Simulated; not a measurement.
Theory: DFT PBE+D3(BJ), scalar-relativistic, plane waves, PAW. All cells share a 420 eV cutoff and Γ-centred k meshes spaced at most about 0.3 Å⁻¹ (2π included). No spin polarisation.

Temperature and zero-point effects are left out.

Compare these two cells of SnSe₂, each relaxed at this level.

A.

```xyz
3
Lattice="4.1129 0.0000 0.0000 -2.0565 3.5619 0.0000 0.0000 0.0000 5.8693" Properties=species:S:1:pos:R:3 pbc="T T T"
Sn    0.0000    0.0000    2.9347
Se    0.0000    2.3746    1.2450
Se    0.0000    2.3746    4.6243
```

B.

```xyz
3
Lattice="3.8421 0.0000 0.0000 -1.9211 3.3274 0.0000 0.0000 0.0000 5.9919" Properties=species:S:1:pos:R:3 pbc="T T T"
Sn    0.0000    0.0000    0.0000
Se    1.9211    1.1091    4.3972
Se    0.0000    2.2183    1.5947
```

**Question.** Which is lower in energy, and by how much?

**Answer.** B is lower, by 149 meV/atom. A has space group P-6m2 (No. 187), 28.7 Å³/atom and a gap of 0.67 eV on its mesh; B has the cadmium iodide type, space group P-3m1 (No. 164), 25.5 Å³/atom and a gap of 0.46 eV. Counting Se atoms around Sn (those within 1.25 times the shortest such distance or 1.15 times the sum of covalent radii), A and B both have Sn 6. A holds Se–Se pairs (shortest 2.49 Å); in B the shortest Se–Se distance is 3.57 Å. Origin: A, invented; B, reached from a cell as deposited in COD, among other starts.

Kohn–Sham gaps at this level usually fall short of measured ones. Cells relaxed within their symmetry can be saddle points.
